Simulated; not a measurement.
## GaSb: the effect of functional

The system is GaSb.

```
Sb Ga
1.0
    -2.71622    2.71622    1.56921
     2.71622   -2.71622    1.56921
     2.71622    2.71622   -1.56921
Sb Ga
1 1
Direct
  0.00000 0.00000 0.00000
  0.75000 0.25000 0.50000
```

Measurements of this composition are mostly on another form, of space group No. 216.

The cell isn't the ideal one: volume scaled by 0.96.

Alike in all runs:

* Program: an electronic-structure code
* Task: single point
* Potentials or basis: all-electron LAPW, scalar-relativistic
* Basis error allowed: 0.001 eV/atom
* k mesh: 10 × 10 × 10
* Occupations: fermi-dirac, width 0.05 eV
* Spin: no spin polarisation

| functional | cutoff | pressure (GPa) |
| --- | --- | --- |
| LDA | 237 eV (chosen from the basis error) | -2.3 |
| PBEsol | 236 eV (chosen from the basis error) | -0.7 |
| r2SCAN | 236 eV (chosen from the basis error) | ? |

Problem. What does the run with functional r2SCAN give?

Solution. Pressure 0.8 GPa.

Runs at the PBE level aren't shown here.

Wall times with 2 atoms in the input: PBEsol single point, 47 s; LDA single point, 52 s; r2SCAN single point, 58 s. They ran on one thread of Arm Neoverse V1. The times give a sense of scale, and aren't a controlled comparison. The hosts were shared, so the times are rough. The program was a development build.
